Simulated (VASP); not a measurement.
Wanted: the native input for a VASP 6.6.1 run.

```yaml
Task: single point
Functional: PBEsol
Potentials_or_basis: VASP PAW PBE potentials, release 64 (Si, C)
Cutoff: 450 eV
k_mesh: 2 × 3 × 3
Occupations: gaussian, width 0.03 eV
Spin: collinear spin, ferromagnetic start
Starting_moments: "[0.0, 0.0, 0.0, 0.0, 0.0, 0.0, 0.0, 0.0, 0.0, 0.0, 0.0, 0.75, 0.75, 0.75, 0.0, 0.0, 0.0, 0.0, 0.0, 0.75, 0.0, 0.0, 0.0] μB"
Dq: -1
Further_INCAR_settings: LREAL = Auto; ALGO = Normal; EDIFF = 1e-05; NELECT = 93.0
```

The structure of Si11C12 (a cell with a defect) lies in POSCAR:

```
Si11C12
1.0
    0.0000000000      6.5370000000      6.5370000000
    4.3580000000      0.0000000000      4.3580000000
    4.3580000000      4.3580000000      0.0000000000
Si C
11 12
Direct
    0.0000000000      0.0000000000      0.5000000000
    0.0000000000      0.5000000000      0.0000000000
    0.0000000000      0.5000000000      0.5000000000
    0.3333330000      0.0000000000      0.0000000000
    0.3333330000      0.0000000000      0.5000000000
    0.3333330000      0.5000000000      0.0000000000
    0.3333330000      0.5000000000      0.5000000000
    0.6666670000      0.0000000000      0.0000000000
    0.6666670000      0.0000000000      0.5000000000
    0.6666670000      0.5000000000      0.0000000000
    0.6666670000      0.5000000000      0.5000000000
    0.0833333333      0.1250000000      0.1250000000
    0.0833333333      0.1250000000      0.6250000000
    0.0833333333      0.6250000000      0.1250000000
    0.0833333333      0.6250000000      0.6250000000
    0.4166663333      0.1250000000      0.1250000000
    0.4166663333      0.1250000000      0.6250000000
    0.4166663333      0.6250000000      0.1250000000
    0.4166663333      0.6250000000      0.6250000000
    0.7500003333      0.1250000000      0.1250000000
    0.7500003333      0.1250000000      0.6250000000
    0.7500003333      0.6250000000      0.1250000000
    0.7500003333      0.6250000000      0.6250000000
```

These files were run (other wordings do the same):

INCAR

```
SYSTEM = Si11C12
PREC     = Accurate       ! precision mode
ENCUT    = 450            ! plane-wave cutoff, eV
EDIFF    = 1E-5           ! SCF threshold, eV
ISMEAR   = 0              ! smearing method
SIGMA    = 0.03           ! smearing width, eV
LREAL    = Auto         
LASPH    = .True.         ! aspherical terms in the spheres
NELM     = 120            ! most SCF steps
ALGO     = Normal         ! electronic algorithm
ISIF     = 2              ! what is computed and relaxed
LWAVE    = .False.        ! write WAVECAR
LCHARG   = .False.        ! write CHGCAR
ISPIN    = 2              ! spin polarisation
MAGMOM   = 0 0 0 0 0 0 0 0 0 0 0 0.75 0.75 0.75 0 0 0 0 0 0.75 0 0 0 ! initial moments
LORBIT   = 11             ! projections on sites
GGA      = PS             ! functional
NELECT   = 93.0         
KPAR     = 4
```

KPOINTS

```
regular mesh
0
Gamma
  2 3 3
  0 0 0
```

Potentials or basis: VASP PAW PBE potentials, release 64 (Si, C).

Run with:

```bash
$ cat potpaw_PBE.64/Si/POTCAR potpaw_PBE.64/C/POTCAR > POTCAR
$ mpirun -np 4 vasp_std > vasp.out
```

Results of the run:

- Largest force: 1.786 eV/Å
- Band gap on the k mesh: none (metal or under the smearing width)
- Net moment: 1.04 μB per cell
- Site moments: Si -0.00, +0.01, +0.00, -0.01; C +0.04, +0.08, +0.00, +0.03, +0.02, +0.26 μB
- Valence electrons inside the program's atomic spheres: Si 1.69, 1.70; C 2.40, 2.54, 2.55, 2.41

Caveat: the k mesh is coarse (spacing up to 0.42 Å⁻¹), so the values aren't converged; the cell is charged against a uniform background, so pressure and absolute levels hang on convention; the PAW data sets were made with another functional, which shifts forces and pressure a little.

It took 100 s on 4 MPI ranks on Intel(R) Xeon(R) 6975P-C (Granite Rapids) (shared host), peak memory 0.53 GiB a rank.
